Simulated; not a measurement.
# Why doesn't this SnO calculation finish?

The cell (4 atoms) is SnO as a measured crystal structure (space group P4/nmm). Sizeable forces remain on the atoms, so the positions aren't those of the computed minimum. Source: COD entry 7206470; the sample's temperature and pressure aren't taken into account, and it need not be the stable phase.

These are results of DFT, r2SCAN, PAW, plane waves, scalar-relativistic, not measurements.

```yaml
crystal:
  lattice:
    - [3.8494, 0.0, 0.0]
    - [0.0, 3.8494, 0.0]
    - [0.0, 0.0, 4.894]
  atoms:
    - { symbol: Sn, position: [0.5, 0.0, 0.2377] }
    - { symbol: Sn, position: [0.0, 0.5, 0.7623] }
    - { symbol: O, position: [0.0, 0.0, 0.0] }
    - { symbol: O, position: [0.5, 0.5, 0.0] }
hamiltonian:
  xc: r2scan
  pseudopotentials: { kind: paw }
basis:
  ecutwfc: 500
kpoints:
  mp_grid: { grid: [5, 5, 4] }
scf:
  occupations: { method: fermi_dirac, width: 0.1 }
  lower_state_search: "off"
  algorithm: density_mixing
  max_iter: 70
  mixing: { algorithm: anderson, ndim: 1, beta: 0.7, preconditioner: none }
output:
  forces: true
  stress: true
```

The starting density is a sum of atomic densities corrected by a trained network, so it is already close to self-consistency.

Gaps of semilocal functionals run low against measured ones.

Command:
```sh
dft run input.yaml --threads 2 --pin off --max-ram 5120MiB --backend cpu --events-out ev --progress --plain --runs-dir out
```

Time: 90 s on 2 threads of Arm Neoverse V2, with other jobs on the host, peak memory 0.41 GiB.

```tsv
iteration	Harris–Foulkes energy + 13215 (eV)	largest residual (eV)
1	0.4081	1.05e-01
2	0.3287	3.52e-02
3	0.3144	9.08e-02
4	0.2776	2.51e-01
5	0.1724	6.74e-01
6	-0.0989	1.93e+00
7	-0.9242	5.04e+00
14	-272.7035	1.06e+03
20	-657.6105	2.02e+03
26	-1049.6981	2.62e+03
32	-1142.9819	2.76e+03
39	-885.1119	2.80e+03
43	-885.4967	2.81e+03
45	-885.6382	2.81e+03
51	-885.7612	2.81e+03
57	-885.7850	2.81e+03
64	-1171.4087	2.81e+03
66	-1171.3453	2.81e+03
67	-885.8021	2.81e+03
68	-1171.4720	2.81e+03
69	-886.0133	2.81e+03
70	-1171.7884	2.81e+03
```

The run ends with: did not converge after 70 iterations: dr2 = 2.81e3 (threshold 1.00e-7), under the density mixer `anderson` [...]

Question: Diagnose the failure and say what to change.

Answer: The run falls into a cycle of 2 steps and the residual stays around 3e+03 eV: the energy estimate swings by 290 eV, as each step overshoots and the next one undoes it. The setting at fault is “linear mixing, β 0.7, no preconditioner”: with the default settings (MSR1 mixing, preconditioner Resta) the same cell converges in 7 iterations, with a gap of 0.72 eV on the k-mesh. Simple mixing is stable only while β stays under 2 divided by the largest eigenvalue of the (preconditioned) dielectric matrix; here it overshoots. Changes that cure it: mixing history raised to 8 (7 iterations); β lowered to 0.175 (33 iterations); Kerker preconditioner added (15 iterations); a switch to direct minimisation allowed after 20 iterations, with a limit of 70 (29 iterations).
